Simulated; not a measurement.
The cell is COD entry 1509675, as deposited and not checked against the literature; nothing was relaxed.

A run of the program printed the following.

```
Ag: output.efg is read without spin–orbit coupling, which moves field gradients at and beside such atoms by some per cent and up to a factor of two; PAW files take it under magnetization.noncollinear and magnetization.spin_orbit
Engine: dft
Pseudopotentials: kind: paw
Pseudopotential: Na, paw, valence charge 9, recommended cutoff 420 eV (normal)
Pseudopotential: Ag, paw, valence charge 19, recommended cutoff 420 eV (normal)
Functional definition: PBE
  parameter kappa = 0.804
  parameter beta = 0.06672455060314922
  exchange = pbe_x(kappa = kappa, mu = beta*pi^2/3)
  correlation = pbe_c(beta = beta)
Crystal: 6 atoms, lattice volume = 124.339 Å³
Basis set: ecut = 420 eV, 2421 PW (Γ), exchange–correlation on 80×80×80 points (8 copies of the dense FFT grid, shifted against one another)
Bands: 57, of which v1, the nominal top of the filled ones, is band 47 counted from 1 (46 counted from 0)
Symmetry: 48 space group operations
Space group: Fd-3m (ITA 227), of the structure as read, at distance tolerance 5.0e-5 Å
k-points: 16 of 216
Non-local potential: Na, projectors of the file, l = 0: 3, l = 1: 2, l = 2: 1
Non-local potential: Ag, projectors of the file, l = 0: 3, l = 1: 2, l = 2: 2, l = 3: 1
PAW form: soft (Blöchl's): semilocal exchange-correlation on the pseudo side does not see the compensation charge
PAW one-centre angular grid: Na, 110 points (default); XC on 64 Gauss nodes
PAW one-centre angular grid: Ag, 590 points (default); XC on 64 Gauss nodes
Initial density: superposition of atomic densities (neutral atoms: chi_scale 0, normalization atom), corrected by the library's trained network
Initial wavefunctions: pseudopotential atomic-orbital guess
Functional: x = pbe(κ = 0.804, μ = 0.2195149727645171), c = pbe(β = 0.06672455060314922)
SCF iter   1: F=—  HF=-33335.666887 eV  |F-HF|=—  |Δ(HF+E_count)|=         —  Δρ=9.85e-4  dr2=9.13e-4  ethr=1.77e-3  ⟨swp⟩=5.9  Hψ=2932  notcnv=0  defer=22
preconditioner: auto → LDOS  [metal: Δε(μ)=0.227 eV  Ē_g=13.380 eV  σ=0.080 eV  W_gap=0.46  n_scr=26 (ndim 8)  ℏωp=25.4 eV  f_vac=0.035  D(μ)=1.59/eV (n_scr^D=8)  β→1.0]
SCF iter   2: F=—  HF=-33335.669745 eV  |F-HF|=—  |Δ(HF+E_count)|=   2.86e-3  Δρ=1.10e-3  dr2=1.18e-3  ethr=9.71e-7  ⟨swp⟩=2.6  Hψ=1881  notcnv=0  defer=29
SCF iter   3: F=—  HF=-33335.669474 eV  |F-HF|=—  |Δ(HF+E_count)|=   2.71e-4  Δρ=4.13e-4  dr2=1.82e-4  ethr=9.71e-7  ⟨swp⟩=2.0  Hψ=1622  notcnv=0  defer=29
SCF iter   4: F=—  HF=-33335.669429 eV  |F-HF|=—  |Δ(HF+E_count)|=   4.46e-5  Δρ=8.94e-5  dr2=7.54e-6  ethr=1.94e-7  ⟨swp⟩=2.0  Hψ=1196  notcnv=0  defer=29
SCF iter   5: F=—  HF=-33335.669428 eV  |F-HF|=—  |Δ(HF+E_count)|=   1.59e-6  Δρ=1.76e-5  dr2=3.59e-7  ethr=8.02e-9  ⟨swp⟩=2.0  Hψ=1336  notcnv=0  defer=29
SCF iter   6: F=-33335.669428 eV  HF=-33335.669428 eV  |F-HF|=6.91e-10  |Δ(HF+E_count)|=   1.96e-8  Δρ=1.94e-6  dr2=4.40e-9  ethr=1.06e-10  ⟨swp⟩=9.2  Hψ=3798  notcnv=0
SCF 1 converged in 6 iterations: F = -33335.669428 eV  dr2 = 4.40e-9
  greatest PAW one-centre occupation: 1.000 electrons in one spin orbital (limit 2), on the Ag atom at site 5 (counted from 0), in its partial waves of l = 0
NSCF: frozen V_eff on 57 k-points
SCF converged after 6 iterations
Free energy (F): -33335.669428 eV
Harris-Foulkes:  -33335.669428 eV  (|F-HF|=6.91e-10)
Internal energy: -33335.638300 eV  (E = F + TS)
E sigma→0 (E₀):  -33335.653864 eV
Entropy (-TS):   -0.031128 eV (-5.188 meV/atom)
Fermi energy:    10.673431 eV
--- Per-component energies (eV) ---
  E_band       = -1758.135211
  E_kinetic    = 2352.590661
  E_local      = -14324.866511  (includes V_loc(G=0)·N_el)
  E_nonlocal   = 547.819907
  E_hartree    = 6215.861641
  E_xc         = -818.189900
  E_vxc        = -1040.629042  (∫ρ·V_xc dr)
  E_paw        = -16133.215655  (= ΣΔE_a)
  E_vpaw       = -1724.766455  (= ΣTr[D̂ρ^β])
  E_aug_tail   = 0.001165  (compensation charges beyond the density's cutoff)
  E_ewald      = -11175.639608
  E_smearing   = -0.031128  (= −TS)
  E_closure    = -0.000000  (closes the sum)
  Σ components = -33335.669428   (vs F -33335.669428, Δ=0.00e0)
--- Forces (eV/Å), atoms counted from 1 ---
  atom   1  Na     0.00000000    -0.00000000     0.00000000
  atom   2  Na    -0.00000000    -0.00000000     0.00000000
  atom   3  Ag     0.00000000    -0.00000000     0.00000000
  atom   4  Ag     0.00000000     0.00000000    -0.00000000
  atom   5  Ag     0.00000000    -0.00000000    -0.00000000
  atom   6  Ag     0.00000000    -0.00000000     0.00000000
  max |Σ_I F_I| component: 6.94e-18 eV/Å
--- Stress (GPa, compression-positive) ---
        1.823832       0.000000       0.000000
       -0.000000       1.823832       0.000000
        0.000000       0.000000       1.823832
  P = ⅓ Tr σ = 1.8238 GPa (18.238 kbar)
--- PAW observables at the nuclei: V_zz in 10²¹ V/m², potentials from the cell's mean, atoms counted from 1 ---
  atom   1  Na V_zz =    -0.000000   η = 0.0000   by run symmetry: forbidden
            electrostatic potential = -982.076408 V   contact ρ = 5906.039822 e/Å³
  atom   2  Na V_zz =    -0.000000   η = 0.0000   by run symmetry: forbidden
            electrostatic potential = -982.076408 V   contact ρ = 5906.039822 e/Å³
  atom   3  Ag V_zz =   -11.119104   η = 0.0000   by run symmetry: allowed
            electrostatic potential = -7475.610831 V   contact ρ = 948434.600243 e/Å³
  atom   4  Ag V_zz =   -11.119104   η = 0.0000   by run symmetry: allowed
            electrostatic potential = -7475.610831 V   contact ρ = 948434.600243 e/Å³
  atom   5  Ag V_zz =   -11.119104   η = 0.0000   by run symmetry: allowed
            electrostatic potential = -7475.610831 V   contact ρ = 948434.600243 e/Å³
  atom   6  Ag V_zz =   -11.119104   η = 0.0000   by run symmetry: allowed
            electrostatic potential = -7475.610831 V   contact ρ = 948434.600243 e/Å³
--- Band table (eV; the first three rows and the last of 16) ---
  k-point 0: bands = ["-81.3667", "-81.3487", "-81.3487", "-81.3487", "-44.9607", "-44.8752", "-44.8752", "-44.8752", "-44.8506", "-44.8506", "-44.7848", "-44.7848", "-44.7848", "-44.7586", "-44.7586", "-44.7586", "-41.5754", "-41.5712", "-13.5113", "-13.5113", "-13.5113", "-13.4873", "-13.4873", "-13.4873", "3.6340", "4.8779", "4.8779", "4.8779", "5.0327", "5.2790", "5.2790", "5.5960", "5.5960", "5.5960", "6.8530", "6.8530", "6.8530", "6.9677", "6.9677", "7.0552", "7.0552", "7.0552", "7.9575", "7.9575", "7.9575", "11.2742", "11.9346", "11.9346", "11.9346", "14.0515", "14.0515", "14.4232", "14.4232", "14.4232", "15.8760", "17.4849", "17.4849"]
  k-point 1: bands = ["-81.3658", "-81.3496", "-81.3487", "-81.3487", "-44.9527", "-44.8726", "-44.8718", "-44.8718", "-44.8484", "-44.8484", "-44.7890", "-44.7890", "-44.7848", "-44.7695", "-44.7601", "-44.7601", "-41.5752", "-41.5714", "-13.5119", "-13.5119", "-13.5110", "-13.4877", "-13.4866", "-13.4866", "3.7862", "4.9127", "4.9674", "4.9674", "5.1917", "5.3356", "5.3356", "5.6047", "5.6708", "5.6708", "6.7745", "6.7745", "6.8484", "6.8605", "6.9251", "6.9251", "7.0435", "7.0435", "7.6979", "7.6979", "7.9575", "10.2540", "11.5441", "12.0347", "12.0347", "13.6630", "13.6630", "14.8147", "14.8147", "15.4485", "16.6807", "16.9118", "18.2706"]
  k-point 2: bands = ["-81.3636", "-81.3518", "-81.3487", "-81.3487", "-44.9354", "-44.8660", "-44.8660", "-44.8613", "-44.8391", "-44.8391", "-44.8019", "-44.8019", "-44.7985", "-44.7848", "-44.7624", "-44.7624", "-41.5746", "-41.5719", "-13.5131", "-13.5131", "-13.5110", "-13.4882", "-13.4854", "-13.4854", "4.1173", "5.0471", "5.1212", "5.1212", "5.4624", "5.5565", "5.5565", "5.8753", "5.9064", "5.9064", "6.3982", "6.4930", "6.4930", "6.8326", "6.8326", "6.8392", "7.0227", "7.0227", "7.1767", "7.1767", "7.9574", "8.4234", "11.4301", "12.2345", "12.2345", "13.0696", "13.0696", "15.6049", "15.8518", "15.8518", "17.2616", "19.3857", "19.7953"]
  k-point 15: bands = ["-81.3577", "-81.3577", "-81.3487", "-81.3487", "-44.8883", "-44.8883", "-44.8470", "-44.8470", "-44.8258", "-44.8258", "-44.8236", "-44.8236", "-44.8017", "-44.8017", "-44.7734", "-44.7734", "-41.5733", "-41.5733", "-13.5165", "-13.5165", "-13.4995", "-13.4995", "-13.4823", "-13.4823", "5.0252", "5.0252", "5.3862", "5.3862", "5.6796", "5.6796", "5.8673", "5.8673", "6.0970", "6.0970", "6.3063", "6.3063", "6.4394", "6.4394", "6.6372", "6.6372", "6.8985", "6.8985", "7.0498", "7.0498", "7.6695", "7.6695", "9.7238", "9.7238", "12.9642", "12.9642", "15.5686", "15.5686", "18.5187", "18.5187", "18.7721", "18.7721", "19.6611"]
--- Löwdin populations: 6 sites ---
  site symbol       q [e]
     0     Na      8.7591
     1     Na      8.7591
     2     Ag     19.0020
     3     Ag     19.0020
     4     Ag     19.0020
     5     Ag     19.0020
  spilling = 0.005038 (of n_electrons = 94.000000)
--- Bader charges: 6 sites ---
  site symbol  charge [e]  shift [e]
     0     Na      0.7639     0.0001
     1     Na      0.7640     0.0001
     2     Ag     -0.3820     0.0000
     3     Ag     -0.3820     0.0000
     4     Ag     -0.3820     0.0000
     5     Ag     -0.3820     0.0000
  estimated error of the sums over rays = 1.8e-4 e
```

The cell and starting positions:

```
CELL_PARAMETERS angstrom
0.00000 3.96150 3.96150
3.96150 0.00000 3.96150
3.96150 3.96150 0.00000
ATOMIC_POSITIONS crystal
Na 0.50000 0.50000 0.50000
Na 0.75000 0.75000 0.75000
Ag 0.12500 0.12500 0.12500
Ag 0.62500 0.12500 0.12500
Ag 0.12500 0.12500 0.62500
Ag 0.12500 0.62500 0.12500
```

Parts of the input that the log doesn't repeat:

```yaml
  band_path:
    path:
      - [0.0, 0.0, 0.0]
      - [0.5, 0.0, 0.5]
      - [0.625, 0.25, 0.625]
      - [0.375, 0.375, 0.75]
      - [0.0, 0.0, 0.0]
      - [0.5, 0.5, 0.5]
      - [0.5, 0.25, 0.75]
      - [0.5, 0.0, 0.5]
    npoints: 8
output:
  forces: true
  stress: true
  eigenvalues: true
  efg: { contact_densities: true }
  populations: true
  bader: true
  dos: { projected: true, de: 0.2, e_range: [-14, 8] }
```

Write the input that produced this log.


```yaml
crystal:
  lattice:
    - [0.0, 3.9615, 3.9615]
    - [3.9615, 0.0, 3.9615]
    - [3.9615, 3.9615, 0.0]
  atoms:
    - { symbol: Na, position: [0.5, 0.5, 0.5] }
    - { symbol: Na, position: [0.75, 0.75, 0.75] }
    - { symbol: Ag, position: [0.125, 0.125, 0.125] }
    - { symbol: Ag, position: [0.625, 0.125, 0.125] }
    - { symbol: Ag, position: [0.125, 0.125, 0.625] }
    - { symbol: Ag, position: [0.125, 0.625, 0.125] }
kpoints:
  mp_grid: { grid: [6, 6, 6] }
  band_path:
    path:
      - [0.0, 0.0, 0.0]
      - [0.5, 0.0, 0.5]
      - [0.625, 0.25, 0.625]
      - [0.375, 0.375, 0.75]
      - [0.0, 0.0, 0.0]
      - [0.5, 0.5, 0.5]
      - [0.5, 0.25, 0.75]
      - [0.5, 0.0, 0.5]
    npoints: 8
scf:
  occupations: { method: fermi_dirac, width: 0.08 }
hamiltonian:
  xc: pbe
  pseudopotentials: { kind: paw }
output:
  forces: true
  stress: true
  eigenvalues: true
  efg: { contact_densities: true }
  populations: true
  bader: true
  dos: { projected: true, de: 0.2, e_range: [-14, 8] }
```
This is the input that was run; digits and keys that the log doesn't show could differ in an equivalent one.

The run behind this (6 atoms in its input) took 16 s of wall time on 2 threads (processor not recorded). The program was a development build.
